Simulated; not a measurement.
ScAg, DFT, PBEsol, all-electron PAW with datasets made for the crystal, scalar-relativistic, run on 1 thread of Arm Neoverse V1 on a shared host.

The cell is COD entry 1509537, as deposited and not checked against the literature; nothing was relaxed. The listed cell was then made from it by scaling, straining or moving an atom.

Command: `dft run input.yaml --threads 1 --pin off --max-ram 3072MiB --backend cpu --events-out ev --progress --plain --runs-dir out`

```yaml
crystal:
  lattice:
    - [3.4005885435, 0.0, 0.0]
    - [0.0, 3.4005885435, 0.0]
    - [0.0, 0.0, 3.4005885435]
  atoms:
    - { symbol: Sc, position: [0.5, 0.5, 0.5] }
    - { symbol: Ag, position: [0.0, 0.0, 0.0] }
kpoints:
  mp_grid: { grid: [10, 10, 10] }
scf:
  occupations: { method: fermi_dirac, width: 0.05 }
hamiltonian:
  xc: pbesol
  pseudopotentials: { kind: all_electron, datasets: crystal }
output:
  forces: true
  stress: true
  eigenvalues: true
  efg: { contact_densities: true }
```

Question: How large is the problem that the program sets up?

Answer: 56 irreducible k-points, 365 plane waves at Γ, 21 bands.

Question: About how long does it take, and how much memory does it use?

Answer: 8.7 s of wall time for 9 SCF iterations, with a peak of 0.45 GiB. Times on shared machines scatter by tens of per cent.

Question: And the same cell and mesh by PAW with the default files, asked for forces, stress, eigenvalues, efg, write_density, write_potential, elf, on the same hardware?

Answer: 4.6 s, peak memory 0.39 GiB.
